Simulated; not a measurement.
# Ga2Cu: a faulty run and its cure

Someone meant to compute Ga2Cu with PBE, plane waves and PAW and wrote this input.

```yaml
crystal:
  lattice:
    - [2.83, 0.0, 0.0]
    - [0.0, 2.83, 0.0]
    - [0.0, 0.0, 5.839]
  atoms:
    - { symbol: Ga, position: [0.5, 0.5, 0.295] }
    - { symbol: Ga, position: [0.5, 0.5, 0.705] }
    - { symbol: Cu, position: [0.0, 0.0, 0.0] }
basis:
  ecutwfc: 420
kpoints:
  mp_grid: { grid: [14, 14, 8] }
hamiltonian:
  xc: pbe
scf:
  occupations: { method: fixed }
output:
  forces: true
  stress: true
  eigenvalues: true
```

Output, shortened:

```text
Error: inconsistent input (scf.occupations.method, magnetization): a σ = 0 step fill (method: fixed, or a smearing width below the step floor) cannot realise an odd electron count (45) without a locked total moment — the per-k integer fill puts the same N_el/2 bands in each spin channel …
```

**Question.** What is the cause?
A. Spin-orbit coupling without non-collinear spin
B. An SCF threshold too tight for the iterations allowed
C. A cutoff far under the potentials' need
D. Fixed occupations on a metal
E. A smearing that washes the moments out

**Answer.** D. Without a lock, fixed occupations put as many bands into one spin channel as into the other, which a net moment or an odd electron count rules out, and in a metal no fixed count holds at every k-point. The cure is a smearing.

The change to the input:

```diff
 scf:
-  occupations: { method: fixed }
+  occupations: { method: gaussian, width: 0.1 }
```

The mended run converges, with a pressure of 1.34 GPa, no gap.